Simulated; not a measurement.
# Sensitivity of the gradients in LaPO₄ to the input

This input was run with an electronic-structure code:

```yaml
crystal:
  lattice:
    - [6.5034, 0.0, 0.0]
    - [0.0, 7.0705, 0.0]
    - [-4.9353423705, 0.0, 6.648898778]
  atoms:
    - { symbol: La, position: [0.81914, 0.16033, 0.71846] }
    - { symbol: La, position: [0.18086, 0.66033, 0.78154] }
    - { symbol: La, position: [0.18086, 0.83967, 0.28154] }
    - { symbol: La, position: [0.81914, 0.33967, 0.21846] }
    - { symbol: P, position: [0.3074, 0.1639, 0.6953] }
    - { symbol: P, position: [0.6926, 0.6639, 0.8047] }
    - { symbol: P, position: [0.6926, 0.8361, 0.3047] }
    - { symbol: P, position: [0.3074, 0.3361, 0.1953] }
    - { symbol: O, position: [0.1974, 0.0077, 0.7497] }
    - { symbol: O, position: [0.8026, 0.5077, 0.7503] }
    - { symbol: O, position: [0.8026, 0.9923, 0.2503] }
    - { symbol: O, position: [0.1974, 0.4923, 0.2497] }
    - { symbol: O, position: [0.1165, 0.3315, 0.6201] }
    - { symbol: O, position: [0.8835, 0.8315, 0.8799] }
    - { symbol: O, position: [0.8835, 0.6685, 0.3799] }
    - { symbol: O, position: [0.1165, 0.1685, 0.1201] }
    - { symbol: O, position: [0.327, 0.1071, 0.5252] }
    - { symbol: O, position: [0.673, 0.6071, 0.9748] }
    - { symbol: O, position: [0.673, 0.8929, 0.4748] }
    - { symbol: O, position: [0.327, 0.3929, 0.0252] }
    - { symbol: O, position: [0.5824, 0.2168, 0.8723] }
    - { symbol: O, position: [0.4176, 0.7168, 0.6277] }
    - { symbol: O, position: [0.4176, 0.7832, 0.1277] }
    - { symbol: O, position: [0.5824, 0.2832, 0.3723] }
kpoints:
  mp_grid: { grid: [5, 3, 4] }
scf:
  occupations: { method: fermi_dirac, width: 0.02 }
  initial_density: { chi_scale: 0.3 }
hamiltonian:
  xc: revpbe
  pseudopotentials: { kind: paw }
  dispersion: d3bjatm
output:
  forces: true
  stress: true
  populations: true
  efg:
    quadrupole_moments_barn: { La: 0.206, O: -0.02558 }
    contact_densities: true
```

It converged. Of its output the block on the nuclei alone is shown, without the SCF iterations, energies, forces and stress (one atom of each set):

```
--- PAW observables at the nuclei: V_zz in 10²¹ V/m², potentials from the cell's mean, atoms counted from 1 ---
  atom   1  La V_zz =    +9.932692   η = 0.5551   by run symmetry: allowed   C_q = +49.4753 MHz
            electrostatic potential = -9874.181669 V   contact ρ = 2248140.325665 e/Å³
  atom   5  P  V_zz =    -0.899858   η = 0.4687   by run symmetry: allowed
            electrostatic potential = -1493.877949 V   contact ρ = 16019.118936 e/Å³
  atom   9  O  V_zz =    +7.793305   η = 0.2662   by run symmetry: allowed   C_q = -4.8203 MHz
            electrostatic potential = -625.291327 V   contact ρ = 2159.359480 e/Å³
  atom  13  O  V_zz =    +7.435683   η = 0.1227   by run symmetry: allowed   C_q = -4.5991 MHz
            electrostatic potential = -625.156403 V   contact ρ = 2159.639323 e/Å³
  atom  17  O  V_zz =    +7.520328   η = 0.2151   by run symmetry: allowed   C_q = -4.6515 MHz
            electrostatic potential = -625.332800 V   contact ρ = 2159.656511 e/Å³
  atom  21  O  V_zz =    +7.997192   η = 0.3095   by run symmetry: allowed   C_q = -4.9464 MHz
            electrostatic potential = -625.398398 V   contact ρ = 2159.569268 e/Å³
```

Task: Can these gradients be trusted, and how do they compare with a run on standard settings?

Result: They agree with the standard run. Against the standard input the change is `hamiltonian.xc`: pbe → revpbe; `scf.initial_density.chi_scale`: not typed → 0.3; `hamiltonian.dispersion`: not typed → d3bjatm. A site carries the number of its first atom; V_zz in 10²¹ V/m².

```tsv
site	V_zz standard	η standard	V_zz here	η here
La	10.09	0.55	9.93	0.56
P	-0.91	0.47	-0.90	0.47
O9	7.72	0.25	7.79	0.27
O13	7.38	0.12	7.44	0.12
O17	7.45	0.20	7.52	0.22
O21	7.93	0.29	8.00	0.31
```

The largest change of V_zz is on La, from 10.09 to 9.93. In per cent, |V_zz| changes by -2 on La, -1 on P, +1 on O (all sites that start above 0.5). The dispersion term itself leaves the density as it is. SCF iterations: 8 and 14.

On the reference run: At this cell the PBE pressure is 6 GPa, so with PBE the cell would grow if it were relaxed. The largest force is 1.2 eV/Å, so the atoms aren't at the calculated equilibrium and relaxing them would move these values. Without spin–orbit coupling (the program notes it for La) the gradients can shift by some per cent, and by up to a factor of two, as the program warns.

Time and hardware: of two timed runs behind this (inputs of 24 atoms), the shorter needed 99 s of wall time and the longer 3.2 min, on one thread of Intel Xeon Platinum 8259CL (Skylake/Cascade Lake). Launch command: `dft run input.yaml --threads 1 --pin off --max-ram 3072MiB --backend cpu --events-out ev --progress --plain --runs-dir out`. The hosts were shared, and the program was a development build.
